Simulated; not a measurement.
Field gradients of P3N5 from run to run

Cell of run 1: a structure deposited in the COD, atoms as given.

Space group Cc (No. 9); a = 8.1208, b = 5.8343, c = 9.1600 Å, β = 115.81°.

```
site  Wyckoff  site symmetry       x       y       z
  P1       4a              1  0.5000  0.0182  0.0000
  P3       4a              1  0.6360  0.7000  0.3090
  P5       4a              1  0.3650  0.2924  0.1960
  N7       4a              1  0.0090  0.9970  0.2690
  N9       4a              1  0.6290  0.8410  0.4500
 N11       4a              1  0.3700  0.1190  0.0660
 N13       4a              1  0.6420  0.8510  0.1470
 N15       4a              1  0.3560  0.1350  0.3480
```

One atom of each set is listed; the run and its k-mesh use a cell of 16 atoms with edges of 5.00, 5.00, 9.16 Å.

Relaxed positions (PBE, cell held):

P1 (0.5031, 0.0221, 0.0026)
P3 (0.6356, 0.7017, 0.3115)
P5 (0.3636, 0.2969, 0.1971)
N7 (0.9939, 0.0050, 0.2667)
N9 (0.6473, 0.8656, 0.4524)
N11 (0.3697, 0.1534, 0.0555)
N13 (0.6404, 0.8502, 0.1519)
N15 (0.3534, 0.1310, 0.3472)

All runs are DFT with the program (plane waves and PAW, scalar-relativistic unless spin–orbit coupling is named, Γ-centred meshes, Fermi–Dirac smearing where given) in this cell.

Run 1: PBE, gradients read without the response of the cores, atoms as given; 420 eV, 6×6×4 k-points, smearing 0.02 eV.
Run 2: PBE, gradients read without the response of the cores, atoms relaxed; 420 eV, 6×6×4 k-points, smearing 0.02 eV.
Run 3: r2SCAN, gradients read without the response of the cores, at the relaxed atoms; 500 eV, 6×6×4 k-points, smearing 0.02 eV.

**Question.** What does each run give, and what moves the gradients most?

**Answer.** 

```csv
run,P5 V_zz (η),N9 V_zz (η),N11 V_zz (η)
1,3.55 (0.97),6.53 (0.33),6.36 (0.17)
2,4.44 (0.85),6.32 (0.30),6.56 (0.23)
3,4.72 (0.82),6.39 (0.31),6.63 (0.24)
```

V_zz in 10²¹ V/m²; 3 of the 8 sets of like atoms are followed. Against run 1, the gradient tensors on these sites move by at most 1.68 in run 2 (N11), 1.74 in run 3 (N11). Taken one at a time, the positions of the atoms (as given or relaxed) move the tensors on these sites by up to 1.68 (largest principal value of the change, on N11), the functional (r2SCAN with its higher cutoff) by 0.28 (P5). On N11 V_xx and V_yy change places between runs (or their axes turn by over 50°), so η hides a larger change.

The database positions were far from equilibrium, so the relaxed structure may not be the compound's real one. In runs 1, 3 the atoms aren't at the calculated equilibrium (largest force 4.6, 0.36 eV/Å). The cell isn't the equilibrium one in run 1 (calculated pressure 8 GPa), and the entry's cell may itself be off. Run 1: The database positions are far from the calculated equilibrium, so these values describe the entry as written and may be far from the real compound's.

Time and hardware: 3 timed runs behind this (inputs of 16 atoms) needed 46 s to 2.8 min of wall time each, on one thread of Intel Xeon Platinum 8375C (Ice Lake). Launch command: `dft run input.yaml --threads 1 --pin off --max-ram 3072MiB --backend cpu --events-out ev --progress --plain --runs-dir out`. The hosts were shared with other jobs. The program was a development build.
